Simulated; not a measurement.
A plane-wave DFT run (scalar-relativistic PAW potentials unless the input names others): input and command.

```yaml
crystal:
  lattice:
    - [-5.5073398843, 5.5073398843, -5.5073398843]
    - [5.5073398843, -5.5073398843, -5.5073398843]
    - [-5.5073398843, -5.5073398843, 5.5073398843]
  atoms:
    - { symbol: Si, position: [0.5, 0.25, 0.25], spin: 0.2 }
    - { symbol: Al, position: [0.2528832249, 0.25, 0.5018497215] }
    - { symbol: Al, position: [0.0, 0.25, 0.75] }
    - { symbol: Al, position: [0.7518497215, 0.0028832249, 0.25] }
    - { symbol: Al, position: [0.7518497215, 0.25, 0.0028832249] }
    - { symbol: Al, position: [0.5, 0.0028832249, 0.5018497215] }
    - { symbol: Al, position: [0.2481502785, -0.0018497215, 0.7510335035] }
    - { symbol: Al, position: [0.0, 0.75, 0.25] }
    - { symbol: Al, position: [1.0010335035, 0.9981502785, 0.9981502785] }
    - { symbol: Al, position: [0.7471167751, 0.7489664965, 0.4971167751] }
    - { symbol: Al, position: [0.5, 0.75, 0.75] }
    - { symbol: Al, position: [0.2528832249, 0.5018497215, 0.25] }
    - { symbol: Al, position: [0.2481502785, 0.7510335035, -0.0018497215] }
    - { symbol: Al, position: [-0.0010335035, 0.4971167751, 0.4971167751] }
    - { symbol: Al, position: [0.7471167751, 0.4971167751, 0.7489664965] }
    - { symbol: Al, position: [0.5, 0.5018497215, 0.0028832249] }
    - { symbol: P, position: [0.5, 0.0080439487, 0.25], spin: 0.2 }
    - { symbol: P, position: [0.2502187029, 0.0002187029, 0.5020994205] }
    - { symbol: P, position: [-0.0018807176, -0.0020994205, 0.7481192824] }
    - { symbol: P, position: [0.7497812971, 0.7518807176, 0.25] }
    - { symbol: P, position: [0.7520994205, 0.0002187029, 0.0002187029] }
    - { symbol: P, position: [0.5, 0.7518807176, 0.4997812971] }
    - { symbol: P, position: [0.2479005795, 0.7481192824, 0.7481192824] }
    - { symbol: P, position: [0.0018807176, 0.4997812971, 0.25] }
    - { symbol: P, position: [-0.0018807176, 0.7481192824, -0.0020994205] }
    - { symbol: P, position: [0.7419560513, 0.4919560513, 0.4919560513], spin: 0.2 }
    - { symbol: P, position: [0.5, 0.4997812971, 0.7518807176] }
    - { symbol: P, position: [0.2580439487, 0.25, 0.25], spin: 0.2 }
    - { symbol: P, position: [0.2502187029, 0.5020994205, 0.0002187029] }
    - { symbol: P, position: [0.0018807176, 0.25, 0.4997812971] }
    - { symbol: P, position: [0.7497812971, 0.25, 0.7518807176] }
    - { symbol: P, position: [0.5, 0.25, 0.0080439487], spin: 0.2 }
  host:
    lattice:
      - [0.0, 2.7536699422, 2.7536699422]
      - [2.7536699422, 0.0, 2.7536699422]
      - [2.7536699422, 2.7536699422, 0.0]
    atoms:
      - { symbol: Al, position: [0.0, 0.0, 0.0] }
      - { symbol: P, position: [0.75, 0.75, 0.75] }
basis:
  ecutwfc: 420
  xc_grid: 2
kpoints:
  mp_grid: { grid: [3, 3, 3], shift: [0.0, 0.0, 0.0] }
hamiltonian:
  xc: gga
scf:
  occupations: { method: gaussian, width: 0.01 }
  max_iter: 100
output:
  forces: true
  eigenvalues: true
magnetization:
  spin_polarized: true
```

```bash
dft run input.yaml --threads 4 --pin off --max-ram 8192MiB --backend cpu --events-out ev --progress --plain --runs-dir out
```

Task: What will the program do with this input?

Result: The program refuses it, because of an unknown functional (hamiltonian.xc: "pbe" → "gga"). With the sound run's settings it is accepted.

Abridged log:
```
Error: YAML parse error: error: line 53 column 7: hamiltonian.xc: unknown variant `gga`, expected one of `lda`, `lda-pw`, `pw92`, `pbe`, `pbesol`, `rpbe`, `revpbe`, `blyp`, `pbe0`, `revpbe0`, `b3lyp`, `b3lyp5`, `hse06`, `wpbeh`, `hiss`, `lc_wpbe`, `cam_b3lyp`, `hf`, `r2scan`, `r2scanh`, `r2scan0`, `r2scan50`
  --> <input>:53:7
   |
51 |   mp_grid: { grid: [3, 3, 3], shift: [0.0, 0.0, 0.0] }
52 | hamiltonian:
53 |   xc: gga
   |       ^ hamiltonian.xc: unknown variant `gga`, expected one of `lda`, `lda-pw`, `pw92`, `pbe`, `pbesol`, `rpbe`, `revpbe`, `blyp`, `pbe0`, `revpbe0`, `b3lyp`, `b3lyp5`, `hse06`, `wpbeh`, `hiss`, `lc_wpbe`, `cam_b3lyp`, `hf`, `r2scan`, `r2scanh`, `r2scan0`, `r2scan50`
54 | scf:
55 |   occupations: { method: gaussian, width: 0.01 }
   |
```